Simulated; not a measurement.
Relativistic treatment of CsAu

```
Cs Au
1.0
     4.25800    0.00000    0.00000
     0.00000    4.25800    0.00000
     0.00000    0.00000    4.25800
Cs Au
1 1
Direct
  0.50000 0.50000 0.50000
  0.00000 0.00000 0.00000
```

Atoms are numbered in the order listed.

The structure is an experimental refinement, used without relaxation.

One fixed cell is solved with PBE by LAPW (all electrons) under different relativistic treatments. Pressure is positive in compression.

The runs use a Γ-centred 10×10×10 k mesh, Fermi–Dirac smearing of 0.05 eV, basis error target 0.5 meV/atom, no spin polarisation.

```
                 setting  P (GPa)  gap over the k mesh and a high-symmetry path (eV)  lowest level at Γ above −25 eV, from the valence-band top or, without a gap, the Fermi level (eV)
     scalar-relativistic     0.98                                               0.97                                                                                             -21.48
        non-relativistic     3.45                                               none                                                                                             -20.44
with spin–orbit coupling     0.90                                               0.94                                                                                             -21.41
```

Cost: 3 timed runs behind this (inputs of 2 atoms) took 27 s to 4.7 min of wall time each, on one thread (processor not recorded). Launch command of the longest: `dft run input.yaml --threads 1 --pin off --max-ram 2048MiB --backend cpu --events-out ev --progress --plain --runs-dir out`. The program was a development build.
